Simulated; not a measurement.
## Cs: what changed settings do

All trials start from this input:

```yaml
crystal:
  lattice:
    - [5.5663060538, 0.0, 0.0]
    - [-2.7831530269, 4.8205624479, 0.0]
    - [0.0, 0.0, 9.25847896]
  atoms:
    - { symbol: Cs, position: [0.33333333, 0.66666667, 0.25] }
    - { symbol: Cs, position: [0.66666667, 0.33333333, 0.75] }
basis:
  ecutwfc: 420
kpoints:
  mp_grid: { grid: [3, 3, 2] }
hamiltonian:
  xc: pbe
scf:
  occupations: { method: gaussian, width: 0.1 }
output:
  forces: true
  stress: true
  eigenvalues: true
```

Command:

```bash
dft run input.yaml --threads 1 --pin off --max-ram 1331MiB --backend cpu --events-out ev --progress --plain --runs-dir out
```

The run converges in 6 SCF iterations on 6 irreducible k-points: pressure -0.12 GPa, no gap.

These settings were drawn at random to show what each does; none of the numbers is a converged property of the crystal. Each trial's input is given as a difference from the reference's; energies are extrapolated to zero smearing where there is one, and pressure is positive in compression.

Trial 1:

```diff
 basis:
-  ecutwfc: 420
+  ecutwfc: "8 Ha"
+  precision: f32
 hamiltonian:
-  xc: pbe
+  xc: blyp
 scf:
+  max_iter: 30
+  convergence: { dr2_threshold: "1e-4 eV" }
```

The program refuses the input:

```text
Error: YAML parse error: error: line 11 column 14: unknown variant `f32`, expected one of auto, f64
```

Next try, with these keys changed back:

```diff
 basis:
-  precision: f32
```

The run converges in 6 SCF iterations on 6 irreducible k-points: pressure -0.01 GPa (unreliable at so low a cutoff), no gap. It warns that the cutoff lies under the recommended one, 420 eV for these potentials; that the SCF threshold is loose for the forces; that the SCF threshold is loose for the stress.

Trial 2 (volume scaled):

```diff
 crystal:
   lattice:
-    - [5.5663060538, 0.0, 0.0]
-    - [-2.7831530269, 4.8205624479, 0.0]
-    - [0.0, 0.0, 9.25847896]
+    - [5.5495567869, 0.0, 0.0]
+    - [-2.7747783935, 4.8060571572, 0.0]
+    - [0.0, 0.0, 9.2306197777]
```

The run converges in 6 SCF iterations on 6 irreducible k-points: energy 0.78 meV per atom below the reference, pressure -0.10 GPa, no gap.

Trial 3:

```diff
 basis:
+  ecutrho_ratio: 3
 scf:
+  max_iter: 8
+  convergence: { dr2_threshold: "1e-23 eV" }
```

It warns that the density cutoff lies under the recommended one. The run stops unconverged after 8 SCF iterations:

```text
Error: did not converge after 8 iterations: dr2 = 1.81e-11 (threshold 1.00e-23), under the density mixer `msr1`, which `scf.mixing.algorithm: auto` chose by the deck's other keys (type `scf.mixing.algorithm: msr1` to keep it); raise `scf.max_iter`, which need not help a stalled SCF …
```

Next try, with these keys changed back:

```diff
 scf:
-  max_iter: 8
-  convergence: { dr2_threshold: "1e-23 eV" }
+  max_iter: 68
```

The run converges in 6 SCF iterations on 6 irreducible k-points: the reference's energy to 0.01 meV per atom, pressure -0.12 GPa, no gap. It warns that the density cutoff lies under the recommended one.

Trial 4:

```diff
 hamiltonian:
-  xc: pbe
+  xc: revpbe
```

The run converges in 6 SCF iterations on 6 irreducible k-points: pressure 0.06 GPa, no gap.

Trial 5:

```diff
-basis:
-  ecutwfc: 420
+basis: {}
 hamiltonian:
+  dispersion: mbd
+  pseudopotentials: { kind: nc }
 scf:
+  max_iter: 70
```

The program refuses the input:

```text
Error: YAML parse error: error: line 14 column 15: hamiltonian.dispersion: `mbd` is not `none`, `rvv10`, `d3bj`, `d3bjatm`, `d4` or a map `{method: …, s8: …, a1: …, a2_bohr: …}` (numbers without units, a2 in bohr) or `{method: …, functional: …}`
```

Next try, with these keys changed back:

```diff
 hamiltonian:
-  dispersion: mbd
```

The run converges in 7 SCF iterations on 6 irreducible k-points: at 680 eV, the cutoff that these potentials take when none is typed, pressure -0.12 GPa, no gap.

Trial 6 (strained):

```diff
 crystal:
   lattice:
-    - [5.5663060538, 0.0, 0.0]
-    - [-2.7831530269, 4.8205624479, 0.0]
-    - [0.0, 0.0, 9.25847896]
+    - [5.6533874978, -0.0790605981, -0.0035350941]
+    - [-2.8951622353, 4.8787449763, 0.0107026269]
+    - [-0.0058799487, 0.0171609121, 9.3321066271]
-basis:
-  ecutwfc: 420
+basis: {}
 kpoints:
-  mp_grid: { grid: [3, 3, 2] }
+  mp_grid: { grid: [2, 1, 2] }
 hamiltonian:
-  xc: pbe
+  xc: lda
 scf:
+  max_iter: 100
```

The run converges in 8 SCF iterations on 4 irreducible k-points: pressure -0.66 GPa, largest force 0.030 eV/Å, no gap.

Cost: 8 of the runs behind this (inputs of 2 atoms; 1 unconverged or failed) lasted 4.2 to 9.1 s of wall time each (median 7.5 s), on one thread (processor not recorded). For example: BLYP single point, 4.2 s; revPBE single point, 6.8 s; LDA single point, 8.1 s; PBE single point (4 runs), 7.3 to 9.1 s each. The times give a sense of scale, and aren't a controlled comparison. The program was a development build.
